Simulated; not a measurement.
The system is ZrPbO3.

```
Pb Zr O
1.0
     4.20893    0.00000    0.00000
     0.00000    4.20893    0.00000
     0.00000    0.00000    4.20893
Pb Zr O
1 1 3
Cartesian
  2.1045 2.1045 2.1045
  0.0000 0.0000 0.0000
  0.0000 2.1045 0.0000
  0.0000 0.0000 2.1045
  2.1045 0.0000 0.0000
```

The cell is a database's computed one.

Base run:

| Quantity | Value |
| --- | --- |
| Program | unnamed code |
| Functional | HSE06 |
| Potentials or basis | built-in PAW |
| Cutoff | 420 eV (not typed: the program's choice for these potentials) |
| k mesh | 4 × 4 × 4 |
| Occupations | fermi-dirac, width 0.05 eV |
| Spin | no spin polarisation |

Its results: band gap on the k mesh 3.47 eV, direct; pressure -6.7 GPa.

Problem. The run is repeated on the same cell with these changes: functional from HSE06 to PBE0. What comes out?

Solution. Band gap on the k mesh 4.14 eV, direct; pressure -6.8 GPa.

Caveats: spin-orbit coupling is left out, which as a rule narrows the gap of such compounds by several tenths of an eV; the PAW data sets come from PBE, with cores solved anew for the run's functional, which leaves a small shift of forces and pressure; the thresholds are loose for stress.

Wall-clock times with 5 atoms in the input: HSE06 band structure, 34 s; PBE0 band structure, 39 s. They ran on one NVIDIA H100 GPU, with 2 threads of AMD EPYC 7R13 (Zen 3). The times give a sense of scale, and aren't a controlled comparison. The hosts were shared, and the program was a development build.
